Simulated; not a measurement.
# CoCN: equation of state with r2SCAN

Crystal: CoCN.

```
Co N C
1.0
     1.40199    0.80944    3.60704
    -1.40199    0.80944    3.60704
     0.00000   -1.61888    3.60704
Co N C
1 1 1
Direct
  0.00250 0.00250 0.00250
  0.56183 0.56183 0.56183
  0.44488 0.44488 0.44488
```

The cell comes from a database or a generator and needn't be the stable form of this composition.

| Property | Result |
| --- | --- |
| Program | unnamed code |
| Task | equation of state |
| Functional | r2SCAN |
| Potentials or basis | built-in PAW |
| Cutoff | 500 eV |
| Density cutoff | 2000 eV |
| k mesh | 11 × 11 × 11 |
| Occupations | fermi-dirac, width 0.05 eV |
| Spin | collinear spin, ferromagnetic start |
| Starting moments | [2.0, 0.0, 0.0] μB |

- Equilibrium volume: 8.01 Å³/atom
- Bulk modulus at fixed shape and positions: 304 GPa
- Pressure derivative of the bulk modulus: 4.3

Energy against volume, from the lowest point:
| volume (Å³/atom) | energy (meV/atom) |
| --- | --- |
| 7.695 | 12.53 |
| 7.859 | 2.75 |
| 8.023 | 0.00 |
| 8.187 | 3.56 |
| 8.350 | 12.77 |
| 8.514 | 27.06 |
| 8.678 | 45.91 |

All runs of the series together: 15 min on 2 threads of Intel(R) Xeon(R) Processor @ 2.50GHz (Skylake/Cascade Lake), on a shared host.

Caveat: the magnetic or orbital state may not be the lowest; the cell was scaled at fixed shape and fractional positions, which overstates the stiffness of a crystal with free parameters, most of all of layers and chains; the PAW data sets were made with another functional, which shifts forces and pressure a little.
